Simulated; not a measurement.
The following input was run with an electronic-structure code.

```yaml
crystal:
  lattice:
    - [6.2188310403, 0.0, 0.0]
    - [0.0, 4.9787845624, 0.0]
    - [0.0, 0.0, 24.2832766065]
  atoms:
    - { symbol: Al, position: [0.5, 0.9984424904, 0.3294448328] }
    - { symbol: Al, position: [0.0, 0.9984424904, 0.3294448328] }
    - { symbol: "N", position: [0.5, 0.6165575096, 0.3294448328] }
    - { symbol: "N", position: [0.0, 0.6165575096, 0.3294448328] }
    - { symbol: Al, position: [0.75, 0.4984424904, 0.3664089937] }
    - { symbol: Al, position: [0.25, 0.4984424904, 0.3664089937] }
    - { symbol: "N", position: [0.75, 0.1165575096, 0.3664089937] }
    - { symbol: "N", position: [0.25, 0.1165575096, 0.3664089937] }
    - { symbol: Al, position: [0.75, 0.9984424904, 0.4403373155] }
    - { symbol: Al, position: [0.25, 0.9984424904, 0.4403373155] }
    - { symbol: "N", position: [0.75, 0.6165575096, 0.4403373155] }
    - { symbol: "N", position: [0.25, 0.6165575096, 0.4403373155] }
    - { symbol: Al, position: [-0.0010611184, 0.4990236974, 0.476357836] }
    - { symbol: Al, position: [0.5010558596, 0.4990648998, 0.4764178763] }
    - { symbol: "N", position: [-0.0011038408, 0.1173528331, 0.4763610509] }
    - { symbol: "N", position: [0.5011055107, 0.1173198121, 0.4763914519] }
    - { symbol: Al, position: [0.0073464102, 1.0013849146, 0.5518581705] }
    - { symbol: Al, position: [0.4926032894, 1.0014342403, 0.5518976567] }
    - { symbol: "N", position: [-0.0018365758, 0.6210372745, 0.5513601723] }
    - { symbol: "N", position: [0.5017619076, 0.6209433349, 0.5515460756] }
    - { symbol: Al, position: [0.249721471, 0.4786808746, 0.5795726373] }
    - { symbol: Al, position: [0.750222778, 0.5003922155, 0.5883461638] }
    - { symbol: "N", position: [0.2499361963, 0.1227321367, 0.5858156098] }
    - { symbol: "N", position: [0.7499718751, 0.1230826116, 0.5846204747] }
    - { symbol: I, position: [0.7548201806, 0.6157991197, 0.6905982911] }
    - { symbol: H, position: [0.750331102, 0.0563144924, 0.6248874642] }
basis:
  ecutwfc: 420
kpoints:
  mp_grid: { grid: [3, 3, 1] }
hamiltonian:
  xc: pbe
  dispersion: d3bj
scf:
  occupations: { method: gaussian, width: 0.05 }
output:
  forces: true
  eigenvalues: true
  write_density: true
  volumetric_format: npy
efield:
  axis: 3
  dipole_correction: true
  ramp_width: 0.04
```

Run as
```bash
dft run input.yaml --threads 2 --pin off --max-ram 6144MiB --backend cpu --events-out ev --progress --plain --runs-dir out
```

Method: DFT PBE+D3(BJ), scalar-relativistic, plane waves, PAW.

Part of what the program printed, abridged:

```
Pseudopotentials: kind: paw
Pseudopotential: Al, paw, valence charge 3, recommended cutoff 420 eV (normal)
Pseudopotential: N, paw, valence charge 5, recommended cutoff 420 eV (normal)
Pseudopotential: I, paw, valence charge 17, recommended cutoff 420 eV (normal)
Pseudopotential: H, paw, valence charge 1, recommended cutoff 420 eV (normal)
Functional definition: PBE
Crystal: 26 atoms, lattice volume = 751.864 Å³
Basis set: ecut = 420 eV, 14749 PW (Γ), exchange–correlation on 90×72×360 points (8 copies of the dense FFT grid, shifted against one another)
Bands: 83, of which v1, the nominal top of the filled ones, is band 57 counted from 1 (56 counted from 0)
Symmetry: 1 space group operations
Space group: P1 (ITA 1), of the structure as read, at distance tolerance 9.1e-5 Å
k-points: 5 of 9 (time reversal used)
Initial density: superposition of atomic densities (neutral atoms: chi_scale 0, normalization atom), corrected by the library's trained network
Initial wavefunctions: pseudopotential atomic-orbital guess
Functional: x = pbe(κ = 0.804, μ = 0.21951497), c = pbe(β = 0.06672455)
SCF iter   1: F=—  HF=-18618.665476 eV  |F-HF|=—  |Δ(HF+E_count)|=         —  Δρ=1.59e-3  dr2=4.24e-2  ethr=1.77e-3  p=-0.175 e·Å  D=-4.22e-2 V/Å  ΔV_dip=1.02 eV  dr2_dipole=1.07e-2  V_vac-E_F(+/−)=5.18/4.16 eV  ⟨swp⟩=8.6  Hψ=2300  notcnv=0  defer=66
efield: sawtooth ramp at fractional position 0.9900 (placed from the atoms, in the widest stretch of the axis that holds none; the zero of the levels goes with the place), width 0.0400; the density the first Hamiltonian is built on has a dipole p = -0.175 e·Å; the dipole correction subtracts the counter field D = -4.22e-2 V/Å, which shifts the + side's vacuum level by +1.02 eV against the − side's; the planar-averaged density in the ramp window peaks in size at 8.0e-6 e/Å³
SCF iter   2: F=—  HF=-18618.659419 eV  |F-HF|=—  |Δ(HF+E_count)|=   6.06e-3  Δρ=1.03e-3  dr2=7.87e-3  ethr=3.72e-5  p=-0.245 e·Å  D=-5.89e-2 V/Å  ΔV_dip=1.43 eV  dr2_dipole=5.42e-6  V_vac-E_F(+/−)=5.64/4.21 eV  ⟨swp⟩=2.2  Hψ=718  notcnv=0  defer=105
SCF iter   3: F=—  HF=-18618.660347 eV  |F-HF|=—  |Δ(HF+E_count)|=   9.28e-4  Δρ=5.18e-4  dr2=2.06e-3  ethr=6.91e-6  p=-0.244 e·Å  D=-5.88e-2 V/Å  ΔV_dip=1.43 eV  dr2_dipole=6.42e-5  V_vac-E_F(+/−)=5.62/4.20 eV  ⟨swp⟩=2.0  Hψ=524  notcnv=0  defer=105
SCF iter   4: F=—  HF=-18618.661105 eV  |F-HF|=—  |Δ(HF+E_count)|=   7.58e-4  Δρ=2.91e-4  dr2=8.63e-4  ethr=1.81e-6  p=-0.246 e·Å  D=-5.92e-2 V/Å  ΔV_dip=1.44 eV  dr2_dipole=8.98e-5  V_vac-E_F(+/−)=5.65/4.21 eV  ⟨swp⟩=2.0  Hψ=545  notcnv=0  defer=105
SCF iter   5: F=—  HF=-18618.661209 eV  |F-HF|=—  |Δ(HF+E_count)|=   1.04e-4  Δρ=6.74e-5  dr2=4.22e-5  ethr=7.57e-7  p=-0.253 e·Å  D=-6.10e-2 V/Å  ΔV_dip=1.48 eV  dr2_dipole=3.89e-6  V_vac-E_F(+/−)=5.69/4.21 eV  ⟨swp⟩=2.0  Hψ=529  notcnv=0  defer=105
SCF iter   6: F=—  HF=-18618.660176 eV  |F-HF|=—  |Δ(HF+E_count)|=   1.03e-3  Δρ=2.71e-5  dr2=6.48e-6  ethr=3.70e-8  p=-0.255 e·Å  D=-6.15e-2 V/Å  ΔV_dip=1.49 eV  dr2_dipole=7.98e-8  V_vac-E_F(+/−)=5.70/4.21 eV  ⟨swp⟩=2.2  Hψ=703  notcnv=0  defer=105
SCF iter   7: F=—  HF=-18618.660177 eV  |F-HF|=—  |Δ(HF+E_count)|=   1.37e-6  Δρ=1.02e-5  dr2=7.68e-7  ethr=5.68e-9  p=-0.256 e·Å  D=-6.15e-2 V/Å  ΔV_dip=1.49 eV  dr2_dipole=3.38e-9  V_vac-E_F(+/−)=5.70/4.21 eV  ⟨swp⟩=2.0  Hψ=526  notcnv=0  defer=105
SCF iter   8: F=-18618.660178 eV  HF=-18618.660178 eV  |F-HF|=6.78e-8  |Δ(HF+E_count)|=   5.25e-7  Δρ=3.58e-6  dr2=8.57e-8  ethr=8.77e-11  p=-0.256 e·Å  D=-6.16e-2 V/Å  ΔV_dip=1.49 eV  dr2_dipole=3.68e-10  V_vac-E_F(+/−)=5.70/4.21 eV  ⟨swp⟩=24.4  Hψ=3664  notcnv=0
SCF 1 converged in 8 iterations: F = -18618.660178 eV  dr2 = 8.57e-8
SCF converged after 8 iterations
Free energy (F): -18618.660178 eV
Harris-Foulkes:  -18618.660178 eV  (|F-HF|=6.78e-8)
Internal energy: -18618.660178 eV  (E = F + TS)
E sigma→0 (E₀):  -18618.660178 eV
Fermi energy:    0.111365 eV
Dipole field:    D = -0.061567 V/Å  (p = -0.255814 e·Å, saw-weighted, corrected)
Work function:   Φ+ = 5.7046 eV   Φ− = 4.2095 eV
Levels:          The Fermi level and band energies are counted from a zero that moves with the ramp; work functions are not
--- Per-component energies (eV) ---
  E_band       = -1081.650682
  E_kinetic    = 2098.791129
  E_local      = -58444.977681  (includes V_loc(G=0)·N_el)
  E_nonlocal   = 577.910835
  E_hartree    = 28405.049973
  E_xc         = -1351.117468
  E_vxc        = -1424.809837  (∫ρ·V_xc dr)
  E_paw        = -11957.965748  (= ΣΔE_a)
  E_vpaw       = -695.984305  (= ΣTr[D̂ρ^β])
  E_aug_tail   = -0.000106  (compensation charges beyond the density's cutoff)
  E_efield     = 0.007875  (sawtooth field / dipole correction)
  E_vefield    = -2.667127  (∫n·V_field dr)
  E_ewald      = 22058.903500
  E_disp       = -5.262486  (pairwise vdW)
  E_smearing   =  0.000000  (= −TS)
--- Forces (eV/Å), atoms counted from 1 ---
  atom   1  Al     0.01008706    -1.82786502     1.86167385
  atom   2  Al    -0.01008688    -1.82763242     1.86259465
  atom   3  N     -0.00525433     0.80912086     0.32697575
  atom   4  N      0.00526721     0.80867858     0.32813187
  atom   5  Al    -0.00200993     1.04532395    -1.64542872
  atom   6  Al     0.00199810     1.04641797    -1.64979283
  atom   7  N     -0.00038399     0.32283257    -1.26921109
  atom   8  N      0.00036665     0.32285795    -1.22359484
  atom   9  Al    -0.00111842    -0.41378166     0.16358094
  atom  10  Al     0.00098464    -0.31461535     0.23247652
  atom  11  N     -0.00870252     0.03881005     0.43100142
  atom  12  N      0.00780314    -0.01300256     0.59244274
  atom  13  Al    -0.00466980    -0.00252864    -0.01953335
  atom  14  Al     0.00564923    -0.00132596    -0.01626273
  atom  15  N     -0.00123985    -0.00003921     0.01026571
  atom  16  N      0.00129411    -0.00003521     0.00967868
  atom  17  Al     0.00743441     0.00317180    -0.01647497
  atom  18  Al    -0.00943027    -0.00001316    -0.01413550
  atom  19  N      0.00501321     0.00651229     0.01403104
  atom  20  N     -0.00391589     0.01002861     0.01013693
  atom  21  Al     0.00518578     0.00433593     0.00666389
  atom  22  Al    -0.00066361    -0.01327430    -0.00771535
  atom  23  N     -0.00242297    -0.00700882    -0.00278757
  atom  24  N      0.00230475    -0.00297616    -0.01439268
  atom  25  I     -0.00232464     0.00692450     0.00920715
  atom  26  H     -0.00116845    -0.00073658     0.02093692
--- Band table (eV; the first three rows and the last of 5) ---
  k-point 0: bands = ["-43.9588", "-43.9209", "-43.9102", "-43.8116", "-43.8114", "-16.3594", "-15.8402", "-15.1205", "-14.7490", "-14.6668", "-14.5984", "-14.0768", "-13.9003", "-13.8665", "-13.2651", "-12.8985", "-12.6312", "-11.6466", "-7.0387", "-6.8409", "-6.3710", "-6.3703", "-6.1191", "-5.6539", "-5.5970", "-5.5960", "-5.1709", "-5.0287", "-4.9268", "-4.7831", "-4.7798", "-4.4318", "-4.2251", "-4.0855", "-3.9516", "-3.6268", "-3.3250", "-3.2844", "-3.0800", "-2.9284", "-2.8843", "-2.7849", "-2.4988", "-2.4366", "-2.3658", "-2.3161", "-2.1347", "-1.8841", "-1.8609", "-1.5181", "-1.5101", "-1.2458", "-1.1761", "-0.9270", "-0.9143", "-0.8266", "-0.6775", "0.8936", "2.3098", "2.5516", "3. ...
  k-point 1: bands = ["-43.9588", "-43.9209", "-43.9102", "-43.8116", "-43.8114", "-16.0128", "-15.6048", "-15.2013", "-14.6695", "-14.5877", "-14.5337", "-14.4874", "-14.0379", "-14.0182", "-13.3925", "-13.1480", "-12.5804", "-11.6466", "-7.0590", "-6.7019", "-6.6913", "-6.4264", "-6.3414", "-6.2071", "-5.9871", "-5.8052", "-5.6018", "-5.5099", "-5.1992", "-4.2532", "-3.9780", "-3.9722", "-3.6354", "-3.4386", "-3.3371", "-3.2890", "-3.1117", "-3.0550", "-3.0101", "-2.9397", "-2.7546", "-2.5679", "-2.3804", "-2.2896", "-2.1987", "-2.1600", "-2.1386", "-2.1125", "-2.0842", "-1.9328", "-1.6961", "-1.3764", "-1.1858", "-1.1016", "-0.9615", "-0.8144", "-0.6720", "1.1782", "2.1656", "2.7239", "4. ...
  k-point 2: bands = ["-43.9588", "-43.9209", "-43.9102", "-43.8116", "-43.8114", "-16.1542", "-15.7230", "-15.3403", "-15.0670", "-14.7346", "-14.4449", "-14.1340", "-13.9709", "-13.8228", "-13.2217", "-12.8198", "-12.6809", "-11.6434", "-6.7850", "-6.5876", "-6.0467", "-5.8953", "-5.7952", "-5.7822", "-5.5322", "-5.3282", "-5.1694", "-5.0088", "-4.9896", "-4.7524", "-4.6599", "-4.5354", "-4.3929", "-4.1932", "-3.9638", "-3.8286", "-3.7199", "-3.4759", "-3.3301", "-3.2896", "-3.0879", "-2.8234", "-2.7074", "-2.5411", "-2.3133", "-2.2747", "-2.1446", "-2.0028", "-1.9705", "-1.9178", "-1.5736", "-1.4521", "-1.3891", "-0.9819", "-0.9297", "-0.8888", "-0.8122", "1.2904", "1.8899", "2.9822", "4. ...
  k-point 4: bands = ["-43.9588", "-43.9209", "-43.9102", "-43.8116", "-43.8114", "-15.8637", "-15.4850", "-15.0940", "-14.9971", "-14.6850", "-14.5186", "-14.4055", "-14.1969", "-14.1311", "-13.3833", "-13.0187", "-12.7337", "-11.6423", "-6.8895", "-6.3348", "-6.2497", "-6.1558", "-5.9746", "-5.8640", "-5.7521", "-5.6335", "-5.4626", "-5.3566", "-4.9840", "-4.7374", "-4.4345", "-4.0560", "-3.9984", "-3.8566", "-3.6697", "-3.5427", "-3.3232", "-3.2609", "-3.1919", "-3.0859", "-2.9738", "-2.7175", "-2.5971", "-2.4921", "-2.3485", "-2.2145", "-2.1004", "-1.9979", "-1.9273", "-1.9048", "-1.8587", "-1.5109", "-1.3134", "-1.2668", "-1.0013", "-0.8085", "-0.7121", "1.3843", "1.8425", "3.0761", "4. ...
```

The calculation finished and met its thresholds.

Time: 30 s on 2 threads of Arm Neoverse V1 (shared host), peak memory 1.1 GiB.